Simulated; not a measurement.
## Charge transition levels of the Sb on the Ga site in AlGaN2, term by term

All numbers below come from DFT PBE, scalar-relativistic, plane waves, PAW. Run with 420 eV cutoff, 2×2×2 k-mesh, shifted by half a step, Gaussian smearing of 0.01 eV, collinear spin in charge +1 alone.

Host crystal, relaxed:

```
CELL_PARAMETERS angstrom
3.16827 0.00000 0.00000
0.00000 3.16827 0.00000
0.00000 0.00000 4.46314
ATOMIC_POSITIONS crystal
Al 0.50000 0.50000 0.50000
Ga 0.00000 0.00000 0.00000
N 0.50000 0.00000 0.73827
N 0.00000 0.50000 0.26173
```

The Sb on the Ga site was set at (0.000, 0.000, 0.000) of the host cell, in a supercell of 32 sites (358 Å³), relaxed at fixed cell in each charge q. The host's Kohn–Sham gap is 2.65 eV and its static dielectric constant 9.6 (mean). For each charge: the supercell's free energy over the neutral one with q electrons exchanged at the valence band top, F(q) − F(0) + qE_v; the image-charge term; and the term that aligns the potential far from the defect with the host's.

Spin-orbit coupling is left out, which matters for the bands and energies of heavy elements.

| q | F(q) − F(0) + qE_v (eV) | image charge (eV) | alignment (eV) |
| --- | --- | --- | --- |
| +2 | -6.297 | 1.215 | 1.068 |
| +1 | -3.103 | 0.304 | 0.530 |
| 0 | 0.000 | 0.000 | 0.000 |

Add the terms and find the levels between neighbouring charges, ε(q/q′) = [A(q′) − A(q)]/(q − q′), with and without the two corrections.

A(q): -4.015 eV for +2, -2.270 eV for +1, 0.000 eV for 0.
```tsv
level	corrected (eV over E_v)	uncorrected (eV)
(+2/+1)	1.74	3.19
(+1/0)	2.27	3.10
```

As a check, a point charge in a simple cubic cell of this volume has q²αe²/(2εL) = 0.298 q² eV (e² = 14.40 eV Å, α = 2.837, L = 7.10 Å); the shape of the real cell can change it somewhat. The term grows as q², so it pushes donor levels down and acceptor levels up. The program doubts the alignment for q = +2, +1, so levels beside it are uncertain by about that term.

Which of these charges is lowest with the Fermi level at the valence band top, at mid-gap and at the conduction band bottom?

The line A(q) + qE_F that lies lowest gives the charge: +2 at E_F = 0.00 eV, +2 at E_F = 1.32 eV, 0 at E_F = 2.65 eV. Without the alignment that the program doubts, the level (+1/0) would lie at 2.80 eV, outside the gap, so these runs don't decide whether the defect changes charge there. Charges beyond those computed could lie lower near the band edges.

The neutral defect forms at 4.95 eV with atoms taken from and returned to the elements. What are the formation energies at those three Fermi levels, and what share of sites would hold the defect at 1200 K with E_F at mid-gap, if the host still stood at that temperature?

E_f = E_f(0) + A(q) + qE_F = 0.94, 3.58, 4.95 eV. In the dilute limit the share is exp(−E_f/k_BT) = exp(−3.583/0.1034) = 8.9×10⁻¹⁶, leaving out degeneracy and vibrational entropy. Both elements stand at their elemental potentials, a limit that the host or competing compounds often put out of reach. The small cell and the narrow Kohn–Sham gap leave errors of tenths of an eV or more, which change the share by orders of magnitude.

Run times: 8 of the runs behind this took 1.9 to 78 s of wall time each (median 23 s), on 1 to 4 threads of Arm Neoverse N1 (where recorded). For example: PBE single point, 12 s on 4 threads; PBE relaxation (3 runs), 38 to 78 s each on 4 threads. Launch command of the longest: `dft run input.yaml --threads 4 --pin off --max-ram 6144MiB --backend cpu --events-out ev --progress --plain --runs-dir out`. This isn't a like-for-like benchmark. Some machines were shared with other jobs. The program was a development build.
